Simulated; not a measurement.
**WN2 (P6_3/mmc), ideal shear of a crystal plane**

Computed with DFT PBE, scalar-relativistic, plane waves, PAW. Settings: plane waves to 420 eV, k-mesh 10×10×2 (Γ-centred), Gaussian smearing 0.05 eV. Spin–orbit coupling is left out, which matters for the heavy elements here. No spin polarisation. Energies are free energies at this smearing, counted from the undisturbed cell; pressure is positive in compression.

Zero of the scan (relaxed at this level; it needn't be the usual structure):

```xyz
12
Lattice="-2.9310 0.0000 0.0000 1.4655 -2.5383 0.0000 0.0000 0.0000 15.5722" Properties=species:S:1:pos:R:3 pbc="T T T"
W    -1.4655   -0.8461   13.6256
W    -1.4655   -0.8461    5.8396
W     0.0000   -1.6922    9.7326
W     0.0000   -1.6922    1.9465
N     0.0000    0.0000   14.8687
N     0.0000    0.0000    7.0826
N     0.0000    0.0000    8.4895
N     0.0000    0.0000    0.7035
N     0.0000    0.0000   10.9757
N     0.0000    0.0000    3.1896
N     0.0000    0.0000   12.3826
N     0.0000    0.0000    4.5965
```

The cut lies on the cell's a–b face, a (0 0 1) plane (indices in the standard cell, whose axes needn't be the Cartesian ones shown) of area 7.44 Å², between layers 1.41 Å apart. Vector c is tilted by f times 1·a − 1·b (length 5.077 Å) with the atoms' Cartesian places fixed: one unrelaxed fault a cell. The traction is dγ/du, the slope of γ against the slip u in Å.

```csv
f,γ (mJ/m²),traction (GPa)
0.0000,0,0.0
0.0833,860,41.8
0.1667,3444,75.1
0.2500,6202,37.7
0.3333,6903,0.0
0.4167,6609,-7.6
0.5000,6319,-8.3
0.5833,5923,-9.0
0.6667,5703,0.0
0.7500,5748,-9.5
0.8333,3435,-74.8
0.9167,856,-41.6
```

**Question.** Read off the first barrier and the stress needed to climb it, and compare with Frenkel's sinusoid.

**Answer.** The first sampled maximum lies at f = 0.333, a slip of 1.69 Å, with γ ≈ 6903 mJ/m², which stands in for the unstable fault energy γ_us, and the steepest sampled slope before it is 75.1 GPa. A sinusoid γ = γ_us sin²(πu/λ) with its maximum there has λ = 3.38 Å and a largest slope πγ_us/λ = 64.1 GPa (1 mJ/m² per Å = 0.01 GPa). The stand-in is too high: a rotation axis of order three or more passes through this point, so the curvature is the same in every direction of the plane and the point is a peak of the γ-surface, which slip goes round.

**Question.** Is there a metastable fault on this line?

**Answer.** The samples dip to a local minimum of 5703 mJ/m² at f = 0.667. If it survives relaxation and slip across the line, it is a planar fault that lets a dislocation split into partials, more widely the lower its energy (an antiphase boundary, where the slip puts unlike atoms in each other's places).

The cut is rigid; relaxing the faces lowers these energies and usually the stresses.

The gap closes along the scan, which can put kinks into the curve.

Cost: 12 runs of about 6.8 core-minutes in all, on AMD EPYC 7R43 (Zen 3) (shared hosts).